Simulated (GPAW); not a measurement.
SnAu (Yuanjiangite):

```
Au Sn
1.0
     4.31400    0.00000    0.00000
    -2.15700    3.73603    0.00000
     0.00000    0.00000    5.51200
Au Sn
2 2
Direct
  0.00000 0.00000 0.50000
  0.00000 0.00000 0.00000
  0.66667 0.33333 0.75000
  0.33333 0.66667 0.25000
```

Base run:

| Quantity | Value |
| --- | --- |
| Program | GPAW 26.7.0 |
| Functional | PBEsol |
| Potentials or basis | PAW data sets generated in the run's folder for this functional |
| Cutoff | 600 eV |
| Basis | pw |
| k mesh | 7 × 7 × 5 |
| Occupations | fermi-dirac, width 0.05 eV |
| Spin | no spin polarisation |

Its results: pressure 1.7 GPa.

Task: The run is repeated on the same cell with these changes: functional from PBEsol to LDA; k mesh from 7 × 7 × 5 to 5 × 5 × 3. What comes out?

Result: Pressure -0.7 GPa.

Several settings changed at once, so the effect can't be laid on one alone.

Caveats: some runs use coarse meshes; with these Cu and Au data sets, volumes or pressures lay over 1.5 % or 2 GPa off other programs in two to four cells of ten.

Not every run made on this cell is shown here.

Wall times with 4 atoms in the input: PBEsol single point, 31 s on one thread of AMD EPYC 9R45 (Zen 5); LDA band structure, 2 min on one thread of Intel Xeon at 2.8 GHz (Skylake/Cascade Lake). This isn't a like-for-like benchmark. The hosts were shared with other jobs, which can slow a run.
